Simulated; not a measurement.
CdO under changes of volume

One of the cells (16.468 Å³/atom); the others are scaled copies at fixed shape and fractional positions:

```
Cd O
1.0
     3.64389    0.00000    0.00000
    -1.82195    3.15571    0.00000
     0.00000    0.00000    5.72849
Cd O
2 2
Direct
  0.33333 0.66667 0.99866
  0.66667 0.33333 0.49866
  0.33333 0.66667 0.38624
  0.66667 0.33333 0.88624
```

Measurements of this composition are mostly on another form, of space group No. 225.

| Property | Result |
| --- | --- |
| Program | unnamed code |
| Functional | LDA |
| Potentials or basis | built-in PAW |
| Cutoff | 420 eV (not typed: the program's choice for these potentials) |
| k mesh | 8 × 8 × 5 |
| Occupations | fermi-dirac, width 0.05 eV |
| Spin | no spin polarisation |

```tsv
volume (Å³/atom)	energy over the lowest point (meV/atom)	pressure (GPa)	largest force (eV/Å)
15.480	0.00	0.1	0.011
15.809	2.31	-2.3	0.002
16.139	9.19	-4.4	0.007
16.468	20.20	-6.3	0.015
16.797	?	?	?
17.127	52.72	-9.4	0.029
17.456	73.42	-10.7	0.036
```

Problem. What does the run at 16.797 Å³/atom give?

Solution. Energy over the lowest point 34.88 meV/atom; pressure -7.9 GPa; largest force 0.022 eV/Å.

Worked out: A Birch-Murnaghan fit of order 3 (a polynomial in V^(-2/3)) to the other rows has its minimum at 15.49 Å³/atom with B0 = V·E''(V) = 118 GPa and B' = 4.6 at fixed shape and positions, which overstates the stiffness. It gives 34.82 meV/atom at 16.797 Å³/atom, against the run's 34.88, and -dE/dV = -7.9 GPa, against -7.9.

Energies are extrapolated to zero smearing.

Caveats: the PAW data sets come from PBE, with cores solved anew for the run's functional, which leaves a small shift of forces and pressure.

Timing: 7 timed runs behind this (LDA single point; inputs of 4 atoms) took 2.1 to 3.6 s of wall time each (median 2.3 s), on 2 threads of Arm Neoverse V2. Launch command: `dft run input.yaml --threads 2 --pin off --max-ram 5632MiB --backend cpu --events-out ev --progress --plain --runs-dir out`. The hosts were shared with other jobs. The program was a development build.
